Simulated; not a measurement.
# Co2Ge: strain energy, fitted

Co2Ge, P6_3/mmc, a = 3.947 Å, c = 4.932 Å. The structure is a Materials Project entry; whether it is the stable form wasn't checked. The program: PBEsol, PAW, 420 eV, Γ-centred 12×12×8 mesh on 6 atoms, Gaussian smearing 0.10 eV; no spin polarisation. Series: strain along c alone, the other axes held, atoms fixed by symmetry; x is the strain in per cent. y is the free energy over the unstrained cell, V0 = 11.091 Å³/atom.

```tsv
x (%)	y (meV/atom)
-3.0	14.12
-2.0	6.07
-1.0	?
0.0	0.00
1.0	1.38
2.0	5.35
3.0	11.65
```

Q: Fit y = c2 x² + c3 x³ to the other rows, turn c2 into a modulus, and predict the missing energy.

A: Least squares on the rows shown. y = 1.431 x² − 0.04568 x³. In eV per unit strain² c2 is 14.31; this is C33 with relaxed ions (E = ½ C33 V0 ε²): 2 × 14.31 × 160.2 / (11.091) = 413 GPa. At x = -1.0 the fit asked for gives 1.48 meV/atom. The run gave 1.46 meV/atom, so the fit is 0.02 meV/atom too high, within twice the rms miss on the fitted rows (0.01 meV/atom).

Spin polarisation was left out, and a magnetic state may lie lower.

Time and hardware: 7 of the runs behind this (PBEsol single point; inputs of 6 atoms) took 12 to 24 s of wall time each (median 17 s), on one thread of Intel Xeon 6975P-C (Granite Rapids) or virtual AMD Turin (Zen 5). The hosts were shared with other jobs. The program was a development build.
